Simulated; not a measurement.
Crystal: ThSi2Rh2.

```
Th Rh Si
1.0
    -2.04750    2.04750    5.04150
     2.04750   -2.04750    5.04150
     2.04750    2.04750   -5.04150
Th Rh Si
1 2 2
Direct
  0.00000 0.00000 0.00000
  0.25000 0.75000 0.50000
  0.75000 0.25000 0.50000
  0.62500 0.62500 0.00000
  0.37500 0.37500 0.00000
```

| Property | Result |
| --- | --- |
| Program | unnamed code |
| Task | single point |
| Functional | PBE |
| Potentials or basis | built-in PAW |
| Cutoff | 420 eV (not typed: the program's choice for these potentials) |
| k mesh | 9 × 9 × 9 |
| Occupations | fermi-dirac, width 0.05 eV |
| Spin | no spin polarisation |

On this cell: pressure 4.3 GPa; largest force 0.711 eV/Å; band gap on the k mesh none (metal or under the smearing width).

The same run follows on a disturbed copy (atoms moved at random, drawn with an rms of 0.05 Å):

```
CELL_PARAMETERS angstrom
-2.04750 2.04750 5.04150
2.04750 -2.04750 5.04150
2.04750 2.04750 -5.04150
ATOMIC_POSITIONS crystal
Th 0.00073 0.00828 0.00825
Rh 0.24735 0.74630 0.49330
Rh 0.76122 0.25293 0.50758
Si 0.61271 0.62981 0.99360
Si 0.38508 0.37167 0.00413
```

**Question.** What does the disturbed cell give?

**Answer.** The energy (extrapolated to zero smearing) moves by +4.2 meV/atom; pressure 4.2 GPa; largest force 0.704 eV/Å; band gap on the k mesh none (metal or under the smearing width).

Forces on the atoms (eV/Å):
```
Th  -0.245 -0.032  0.067
Rh   0.123  0.077  0.041
Rh   0.056 -0.315 -0.249
Si  -0.144  0.480 -0.494
Si   0.210 -0.209  0.634
```

Stress tensor (GPa, compression positive):
```
 3.95  0.03  0.12
 0.03  4.41 -0.17
 0.12 -0.17  4.30
```

Caveats: spin-orbit coupling is left out, which moves the levels of the heavy elements; the cell's inner coordinates are idealised or old, which leaves forces on the atoms.

Of two timed runs behind this (PBE single point; inputs of 5 atoms), the shorter needed 6.5 s of wall time and the longer 80 s, on 2 threads of Arm Neoverse V1. Launch command: `dft run input.yaml --threads 2 --pin off --max-ram 5120MiB --backend cpu --events-out ev --progress --plain --runs-dir out`. The hosts were shared, so the times are rough. The program was a development build.
